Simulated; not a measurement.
**AlNi: the effect of functional**

The system is AlNi.

```
Ni Al
1.0
     2.91891    0.00000    0.00000
     0.00000    2.91891    0.00000
     0.00000    0.00000    2.91891
Ni Al
1 1
Direct
  0.50000 0.50000 0.50000
  0.00000 0.00000 0.00000
```

The cell isn't the ideal one: volume scaled by 1.04.

Alike in all runs:

```yaml
Program: an electronic-structure code
Task: single point
Potentials_or_basis: all-electron LAPW, scalar-relativistic
Basis_error_allowed: 0.001 eV/atom
k_mesh: 9 × 9 × 9
Occupations: fermi-dirac, width 0.05 eV
Spin: collinear spin, ferromagnetic start
Starting_moments: "[1.0, 0.0] μB"
```

```csv
functional,cutoff,pressure (GPa)
LDA,248 eV (chosen from the basis error),?
PBEsol,247 eV (chosen from the basis error),-9.1
r2SCAN,247 eV (chosen from the basis error),-9.0
```

Task: What does the run with functional LDA give?

Result: Pressure -13.9 GPa.

Caveats: the starting moments weren't kept.

Wall-clock times with 2 atoms in the input: LDA single point, 9.3 s; PBEsol single point, 9.5 s; r2SCAN single point, 19 s. They ran on 2 threads of Arm Neoverse V1. This isn't a like-for-like benchmark. The hosts were shared with other jobs. The program was a development build.
